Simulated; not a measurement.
Crystal: LuBi.

```
Bi Lu
1.0
     0.00000    3.10197    3.10197
     3.10197    0.00000    3.10197
     3.10197    3.10197    0.00000
Bi Lu
1 1
Direct
  0.00000 0.00000 0.00000
  0.50000 0.50000 0.50000
```

The cell comes from a database or a generator and needn't be the stable form of this composition.

| Item | Value |
| --- | --- |
| Program | unnamed code |
| Task | relaxation of cell and atoms |
| Functional | PBEsol |
| Potentials or basis | built-in PAW |
| Cutoff | 420 eV (not typed: the program's choice for these potentials) |
| k mesh | 8 × 8 × 8 |
| Occupations | fermi-dirac, width 0.05 eV |
| Spin | no spin polarisation |

At the start: volume 29.85 Å³/atom.

Task: Where does the relaxation end?

Result: It ends after 5 steps and the volume is 28.85 Å³/atom (-3.3 %); space group Fm-3m (No. 225, to 0.05 Å).

The path:
```csv
step,energy change (eV),largest force (eV/Å),volume (Å³)
1,0.0000,0.0000,59.70
2,-0.0077,0.0000,56.43
3,-0.0128,0.0000,57.77
4,-0.0129,0.0000,57.70
5,-0.0125,0.0000,57.70
```

Final structure:
```cif
data_structure
_symmetry_space_group_name_H-M 'P 1'
_symmetry_Int_Tables_number 1
_cell_length_a 4.3374
_cell_length_b 4.3374
_cell_length_c 4.3374
_cell_angle_alpha 60.000
_cell_angle_beta 60.000
_cell_angle_gamma 60.000
_cell_volume 57.70
loop_
_atom_site_label
_atom_site_type_symbol
_atom_site_fract_x
_atom_site_fract_y
_atom_site_fract_z
_atom_site_occupancy
Bi1 Bi 0.00000 0.00000 0.00000 1
Lu1 Lu 0.50000 0.50000 0.50000 1
```

Caveat: the plane-wave basis is chosen anew once the cell has moved, so the energies of steps on either side of that aren't comparable; the PAW data sets come from PBE, with cores solved anew for the run's functional, which leaves a small shift of forces and pressure.

Run time: the PBEsol cell relaxation behind this (2 atoms in its input) took 7.7 s of wall time on 2 threads of Arm Neoverse V2, with a peak memory of 0.37 GiB. The command was `dft run input.yaml --threads 2 --pin off --max-ram 5632MiB --backend cpu --events-out ev --progress --plain --runs-dir out`. The host was shared, so the time is rough. The program was a development build.
